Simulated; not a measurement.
**How PIr₂ stores the work of compression**

Method: DFT r2SCAN, scalar-relativistic, plane waves, PAW. Settings: 500 eV cutoff, 14×14×14 k-mesh, Gaussian smearing of 0.10 eV, no spin polarisation.

The relaxed crystal:

```
P Ir
1.0
     0.00000    2.77385    2.77385
     2.77385    0.00000    2.77385
     2.77385    2.77385    0.00000
P Ir
1 2
Direct
  0.00000 0.00000 0.00000
  0.25000 0.25000 0.25000
  0.75000 0.75000 0.75000
```

Cell and atoms were relaxed at each target pressure within the start's symmetry (Fm-3m), at zero temperature; other phases can be more stable under pressure. H = E + PV with P the target; E is the free energy at the smearing used, whose derivative the pressure is, per atom and counted from zero pressure.

A cell with an odd number of electrons and no spin polarisation is a metal by construction and may be lower with spin. Spin–orbit coupling is left out, which can shift energies with elements as heavy as these.

```tsv
P (GPa)	V (Å³/atom)	E − E0 (meV)	H − H0 (meV)
0	14.228	0.0	0.0
1	14.182	0.1	88.7
4	14.045	2.3	352.9
12	13.719	18.4	1045.9
25	13.268	70.0	2140.2
50	12.583	227.8	4154.5
90	11.779	573.2	7189.9
```

Q: Thermodynamics gives dH/dP = V along a relaxed path. Integrate V over P by the trapezoid rule and compare with the computed enthalpies.

A: With 1 eV/Å³ = 160.22 GPa, each step adds the mean volume times ΔP / 160.22:
```
P (GPa)  ∫V dP (meV) H − H0 (meV) difference (meV)
      1         88.7          88.7               0.0
      4        352.9         352.9               0.0
     12       1046.1        1045.9               0.1
     25       2140.9        2140.2               0.7
     50       4157.8        4154.5               3.3
     90       7198.8        7189.9               8.9
```

V(P) curves upward, so the trapezoid rule runs high; integrating a smooth curve through the same points (P as a polynomial of degree 4 in ln V) puts that excess at about 9.0 meV at 90 GPa, against the 8.9 meV found.

Q: At 90 GPa, how much of the enthalpy change is stored energy and how much is the PV term?

A: E rises by 573 meV/atom and PV is 90 × 11.779 / 160.22 = 6617 meV/atom, so PV makes 92 % of ΔH. So between rival structures at high pressure a small difference in volume can outweigh the difference in energy: 1 % of this volume is worth 66.2 meV/atom at this pressure.

Q: What bulk modulus do the lowest pressures give?

A: From the pressures that the runs reached, -1.01 GPa (14.276 Å³) and 0.99 GPa (14.182 Å³), B = −ΔP/Δln V = 2.00 / 0.0067 = 301 GPa, a mean over that range.

Cost: 8 of the runs behind this (inputs of 3 atoms) took 15 to 42 s of wall time each (median 27 s), on one thread of Arm Neoverse V2 or Intel Xeon Platinum 8488C (Sapphire Rapids). Among them: r2SCAN cell relaxation, 42 s. Launch command: `dft run input.yaml --threads 1 --pin off --max-ram 2560MiB --backend cpu --events-out ev --progress --plain --runs-dir out`. The hosts were shared, and the program was a development build.
